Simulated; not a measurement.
**SbPd squeezed and stretched**

A database entry relaxed whole under r2SCAN (P6_3/mmc):

```
CELL_PARAMETERS angstrom
4.11146 0.00000 0.00000
-2.05573 3.56063 0.00000
0.00000 0.00000 5.64408
ATOMIC_POSITIONS crystal
Sb 0.33333 0.66667 0.25000
Sb 0.66667 0.33333 0.75000
Pd 0.00000 0.00000 0.00000
Pd 0.00000 0.00000 0.50000
```

The cell was scaled uniformly, its shape held, and the atoms relaxed at each volume with plane-wave PAW DFT (r2SCAN, 500 eV, 9×9×6 Γ-centred mesh, fermi-dirac occupations of width 0.100 eV; no spin, no spin-orbit coupling). One row is withheld.

| volume (Å³/atom) | energy over the lowest (meV/atom) | pressure (GPa) |
| --- | --- | --- |
| 19.417 | 29.5 | 8.31 |
| 19.830 | ? | ? |
| 20.243 | 2.9 | 2.44 |
| 20.656 | 0.0 | 0.00 |
| 21.070 | 3.0 | -2.15 |
| 21.483 | 11.3 | -4.06 |
| 21.896 | 24.3 | -5.75 |

**Question.** Fit the pressures of the other rows to the third-order Birch-Murnaghan form.

**Answer.** With f = [(V₀/V)^(2/3) − 1]/2 and P = 3B₀f(1 + 2f)^(5/2)[1 + 3(B₀′ − 4)f/2], least squares gives V₀ = 20.66 Å³ an atom, B₀ = 115 GPa and B₀′ = 5.1; the rows miss the fit by less than 0.01 GPa. The slope of the energies differs from these pressures by 0.09 GPa, since they are taken to zero smearing while pressures follow the free energy.

**Question.** What does the withheld row hold?

**Answer.** The fit gives 5.20 GPa at 19.830 Å³; the run gave 5.20 GPa and 12.4 meV an atom.

Caveats: the shape of the cell was held, so B₀ is an upper bound where the axes differ in stiffness; 0 K, fixed nuclei; the symmetry was kept, and this need not be the phase that is stable at 0 K; one mesh for all volumes; pressure is positive in compression.

Timing: 8 timed runs behind this (inputs of 4 atoms) took 31 to 63 s of wall time each (median 33 s), on 2 threads of Arm Neoverse V1. Launch command: `dft run input.yaml --threads 2 --pin off --max-ram 5632MiB --backend cpu --events-out ev --progress --plain --runs-dir out`. The hosts were shared, so the times are rough. The program was a development build.
